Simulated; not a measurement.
**ScPIr (P-62m): equation of state with a fit, by script**

Where is the equilibrium volume of ScPIr (P-62m), and how stiff is it? The task is an equation of state with a fit, for ScPIr (P-62m).

All numbers are computed with an electronic-structure code through its Python package. Level of theory: DFT PBEsol, plane waves, PAW.

## 1. Starting point

It takes space group P-62m (No. 189, hexagonal). Conventional cell: a = 6.346 Å, b = 6.346 Å, c = 3.914 Å, α = 90.00°, β = 90.00°, γ = 120.00°. Sc (site symmetry m2m) has 5 P at 2.66 to 2.73 Å and 6 Ir at 2.87 to 3.03 Å as nearest neighbours. Around P (site symmetry -6) lie 3 Ir at 2.42 Å and 6 Sc at 2.73 Å. Around P (site symmetry -62m) lie 6 Ir at 2.52 Å and 3 Sc at 2.66 Å. Ir (site symmetry m2m) has 4 P at 2.42 to 2.52 Å and 2 Ir at 2.74 Å as nearest neighbours.

The script holds or builds the structure itself.

## 2. The script

scpir_eos.py reads:

```python
import warnings

import dft
import numpy as np
from pymatgen.analysis.eos import EOS

FUNCTIONAL = "pbesol"
SMEARING = "methfessel_paxton"
SIGMA = 0.15
CUTOFF_EV = 500
KGRID = (5, 5, 7)

VECTORS = np.array([
    [6.346345, 0.0, 0.0],
    [-3.173173, 5.496096, 0.0],
    [0.0, 0.0, 3.914126],
])
SITES = [
    ("Sc", (0.0, 0.419467, 0.5)),
    ("Sc", (0.580533, 0.580533, 0.5)),
    ("Sc", (0.419467, 0.0, 0.5)),
    ("P", (2 / 3, 1 / 3, 0.0)),
    ("P", (1 / 3, 2 / 3, 0.0)),
    ("P", (0.0, 0.0, 0.5)),
    ("Ir", (0.0, 0.750343, 0.0)),
    ("Ir", (0.249657, 0.249657, 0.0)),
    ("Ir", (0.750343, 0.0, 0.0)),
]


def crystal_on(cell):
    crystal = dft.Crystal(lattice=dft.Lattice.of(cell))
    for symbol, position in SITES:
        crystal = crystal.atom(symbol, position)
    return crystal


def main() -> None:
    warnings.simplefilter("ignore", dft.DeckWarning)

    volumes, energies, pressures = [], [], []
    for scale in np.linspace(0.88, 1.12, 7):
        cell = VECTORS * scale ** (1 / 3)
        calc = (
            crystal_on(cell).calculation()
            .pseudopotentials("paw")
            .functional(FUNCTIONAL)
            .occupations(SMEARING, width=SIGMA)
            .basis(CUTOFF_EV)
            .kpoints(*KGRID)
            .stress()
        )
        summary = calc.run().report
        volumes.append(abs(np.linalg.det(cell)) / len(SITES))
        energies.append(summary["free_energy_ev"] / len(SITES))
        pressures.append(np.trace(summary["stress_gpa"]) / 3)
        print(f"V = {volumes[-1]:8.4f} A^3/atom  F = {energies[-1]:.5f} eV/atom  P = {pressures[-1]:8.3f} GPa")

    for form in ["birch_murnaghan"]:
        fit = EOS(eos_name=form).fit(volumes, energies)
        print(f"{form:18s} V0 {fit.v0:8.4f} A^3/atom  B0 {fit.b0_GPa:7.1f} GPa  B1 {fit.b1:5.2f}")


if __name__ == "__main__":
    main()
```

## 3. The input behind the calls

The package turns the script's settings into the engine's input (first run):

```yaml
crystal:
  lattice:
    - [6.0816006905542235, 0.0, 0.0]
    - [-3.040800824419097, 5.266820702144668, 0.0]
    - [0.0, 0.0, 3.7508442078891453]
  atoms:
    - { symbol: Sc, position: [0.0, 0.419467, 0.5] }
    - { symbol: Sc, position: [0.580533, 0.580533, 0.5] }
    - { symbol: Sc, position: [0.419467, 0.0, 0.5] }
    - { symbol: P, position: [0.6666666666666666, 0.3333333333333333, 0.0] }
    - { symbol: P, position: [0.3333333333333333, 0.6666666666666666, 0.0] }
    - { symbol: P, position: [0.0, 0.0, 0.5] }
    - { symbol: Ir, position: [0.0, 0.750343, 0.0] }
    - { symbol: Ir, position: [0.249657, 0.249657, 0.0] }
    - { symbol: Ir, position: [0.750343, 0.0, 0.0] }
basis:
  ecutwfc: 500.0
kpoints:
  mp_grid:
    grid: [5, 5, 7]
hamiltonian:
  xc: pbesol
  pseudopotentials:
    kind: paw
scf:
  occupations:
    method: methfessel_paxton
    width: 0.15
output:
  stress: true
```

## 4. Launch

The run is started by

```
$ python scpir_eos.py
```

What it wrote:

```text
V =  13.3491 A^3/atom  F = -4884.63363 eV/atom  P =   27.133 GPa
V =  13.9559 A^3/atom  F = -4884.71068 eV/atom  P =   14.056 GPa
V =  14.5627 A^3/atom  F = -4884.74350 eV/atom  P =    3.677 GPa
V =  15.1695 A^3/atom  F = -4884.74124 eV/atom  P =   -4.554 GPa
V =  15.7762 A^3/atom  F = -4884.71117 eV/atom  P =  -11.069 GPa
V =  16.3830 A^3/atom  F = -4884.65912 eV/atom  P =  -16.213 GPa
V =  16.9898 A^3/atom  F = -4884.58981 eV/atom  P =  -20.216 GPa
birch_murnaghan    V0  14.8160 A^3/atom  B0   204.0 GPa  B1  4.70
```

It took 2.4 min on 1 thread of Arm Neoverse V1, shared host; peak memory 0.64 GiB.

## 5. What changed from run to run

The engine's inputs for some of the other runs:

Run 3, against run 1:

```diff
@@ -3,3 +3,3 @@
-    - [6.0816006905542235, 0.0, 0.0]
-    - [-3.040800824419097, 5.266820702144668, 0.0]
-    - [0.0, 0.0, 3.7508442078891453]
+    - [6.260573066746724, 0.0, 0.0]
+    - [-3.1302870266157763, 5.4218153267517595, 0.0]
+    - [0.0, 0.0, 3.8612259206603303]
```

Run 4, against run 1:

```diff
@@ -3,3 +3,3 @@
-    - [6.0816006905542235, 0.0, 0.0]
-    - [-3.040800824419097, 5.266820702144668, 0.0]
-    - [0.0, 0.0, 3.7508442078891453]
+    - [6.346345, 0.0, 0.0]
+    - [-3.173173, 5.496096, 0.0]
+    - [0.0, 0.0, 3.914126]
```

Run 5, against run 1:

```diff
@@ -3,3 +3,3 @@
-    - [6.0816006905542235, 0.0, 0.0]
-    - [-3.040800824419097, 5.266820702144668, 0.0]
-    - [0.0, 0.0, 3.7508442078891453]
+    - [6.429859116637163, 0.0, 0.0]
+    - [-3.214930064898283, 5.56842134669846, 0.0]
+    - [0.0, 0.0, 3.965633564637055]
```

Lines on the test bed's own set-up are left out of the output.

## 6. The runs side by side

The 7 runs, in the order started:

```
run  volume (Å³/atom)  energy from run 3 (meV/atom)  pressure (GPa)  SCF cycles  CPU time (s)
  1            13.349                        109.87           27.13           8            20
  2            13.956                         32.82           14.06           7            18
  3            14.563                          0.00            3.68           8            20
  4            15.169                          2.26           -4.55           8            22
  5            15.776                         32.33          -11.07           8            23
  6            16.383                         84.38          -16.21           7            20
  7            16.990                        153.69          -20.22           7            19
```

Energies are free energies F = E - TS of the smeared occupations. 

## 7. Summary of results

```
                      quantity            value
                 runs compared                7
               range of energy  153.69 meV/atom
lowest point, volume (Å³/atom)           14.563
      equilibrium volume (fit)    14.82 Å³/atom
            bulk modulus (fit)          204 GPa
```

**Reading.** A third-order Birch-Murnaghan fit through the 7 points has its minimum at 14.82 Å³ an atom, 2.3 % below the typed cell, with a bulk modulus of 204 GPa and dB/dP = 4.7. From that minimum the energy rises by 112.7 meV an atom on the compressed side and 156.5 meV on the expanded side. Shape and fractional positions are held along the curve, so the bulk modulus is an upper value where they are free to relax. For a metal this k-point mesh is coarse: on a finer one energies can move by several to tens of meV an atom and pressures by half a GPa or more, differences at one mesh by less. Pressure is positive in compression. Spin-orbit coupling, which matters for elements this heavy, is left out. The structure comes from a database of computed cells and needn't be a stable or known phase.
